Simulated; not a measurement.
MnAu under changes of volume

One of the cells (16.827 Å³/atom); the others are scaled copies at fixed shape and fractional positions:

```
Au Mn
1.0
     3.18872    0.00000    0.00000
     0.00000    3.18872    0.00000
     0.00000    0.00000    3.30986
Au Mn
1 1
Direct
  0.00000 0.00000 0.00000
  0.50000 0.50000 0.50000
```

The cell comes from a database or a generator and needn't be the stable form of this composition.

| Property | Result |
| --- | --- |
| Program | unnamed code |
| Functional | PBEsol |
| Potentials or basis | built-in PAW |
| Cutoff | 420 eV (not typed: the program's choice for these potentials) |
| k mesh | 8 × 8 × 8 |
| Occupations | fermi-dirac, width 0.05 eV |
| Spin | collinear spin, ferromagnetic start |
| Starting moments | [0.0, 4.0] μB |

```csv
volume (Å³/atom),energy over the lowest point (meV/atom),pressure (GPa),moment (μB per cell)
15.818,0.00,-1.4,3.96
16.154,5.72,-3.9,4.01
16.491,16.17,-6.0,4.06
16.827,30.70,-7.8,4.11
17.164,48.89,-9.5,4.16
17.500,70.35,-11.0,4.20
17.837,?,?,?
```

Question: What does the run at 17.837 Å³/atom give?

Answer: Energy over the lowest point 94.77 meV/atom; pressure -12.3 GPa; moment 4.24 μB per cell.

Worked out: A Birch-Murnaghan fit of order 3 (a polynomial in V^(-2/3)) to the other rows has its minimum at 15.62 Å³/atom, just outside them, with B0 = V·E''(V) = 124 GPa and B' = 4.6 at fixed shape and positions, which overstates the stiffness. It gives 94.72 meV/atom at 17.837 Å³/atom, against the run's 94.77, and -dE/dV = -12.2 GPa, against -12.3. A straight line through the other rows of the moment, of slope 0.144 μB per Å³/atom, extrapolates to 4.25 μB, against the run's 4.24.

Energies are extrapolated to zero smearing.

Caveats: the PAW data sets come from PBE, with cores solved anew for the run's functional, which leaves a small shift of forces and pressure.

Time and hardware: 7 timed runs behind this (PBEsol single point; inputs of 2 atoms) took 15 to 17 s of wall time each (median 15 s), on 2 threads of Intel Xeon at 2.5 GHz (Skylake/Cascade Lake). Launch command: `dft run input.yaml --threads 2 --pin off --max-ram 5632MiB --backend cpu --events-out ev --progress --plain --runs-dir out`. The hosts were shared with other jobs. The program was a development build.
